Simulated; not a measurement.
What sets the Pt vacancy content of GePt

These are results of DFT PBEsol, scalar-relativistic, plane waves, PAW, not measurements.

Cutoff 420 eV; k points 6×6×6 on the computed 15-atom cell (Γ-centred); Gaussian smearing, width 0.10 eV; no spin polarisation.

The ordered crystal (Pnma, 16.18 Å³/atom, no gap on the mesh), relaxed at this level:

```yaml
crystal:
  lattice:
    - [5.73928, 0.00000, 0.00000]
    - [0.00000, 3.70140, 0.00000]
    - [0.00000, 0.00000, 6.09250]
  atoms:
    - { symbol: Ge, position: [0.18488, 0.25000, 0.58804] }
    - { symbol: Ge, position: [0.31512, 0.75000, 0.08804] }
    - { symbol: Ge, position: [0.68488, 0.25000, 0.91196] }
    - { symbol: Ge, position: [0.81512, 0.75000, 0.41196] }
    - { symbol: Pt, position: [0.00115, 0.25000, 0.19130] }
    - { symbol: Pt, position: [0.49885, 0.75000, 0.69130] }
    - { symbol: Pt, position: [0.50115, 0.25000, 0.30870] }
    - { symbol: Pt, position: [0.99885, 0.75000, 0.80870] }
```

The crystal stands on its own mesh of 6×10×6. The changed cells were relaxed on coarser meshes and computed once more on meshes like the one named, which can leave forces up to 0.25 eV/Å.

The crystal forms from the elements' standard states with -0.507 eV/atom, or -1.01 eV per Pt. From a supercell of 16 atoms neutral Pt atoms were removed at random and the cells relaxed:

```csv
Pt removed,"energy a vacancy, Pt-rich (eV)",volume / perfect,gap on mesh (eV)
1,1.08,0.967,0.00
2,1.24,0.956,0.00
```

Task: Over what range can the formation energy of the neutral Pt vacancy move?

Result: With k vacancies in the cell, E_v = [E(defect cell) − E(perfect cell)]/k + μ(Pt). With μ counted from the standard state, the compound is stable against the two elements for -1.01 eV ≤ Δμ ≤ 0, so for the most dilute cell E_v runs from 1.08 eV (Pt-rich) to 1.08 − 1.01 = 0.07 eV (Ge-rich). At 1000 K the site fraction 1/[1 + exp(E_v/k_BT)] spans 4e-6 to 0.32, the upper figure beyond the dilute limit. Other phases of the two elements can narrow the range. Vacancies of Ge, antisites and interstitials weren't computed and can be far cheaper. Even the most dilute cell lacks 12.5 % of its Pt, far from an isolated defect.

With 2 vacancies the cost is 1.24 eV each against 1.08 eV: in these draws vacancies raise each other's cost.

Spin-orbit coupling is left out, which matters for the bands of heavy elements.

Cost: 5 runs of about 50 core-minutes in all (earlier runs that led there not counted), on Arm Neoverse V1 (shared hosts).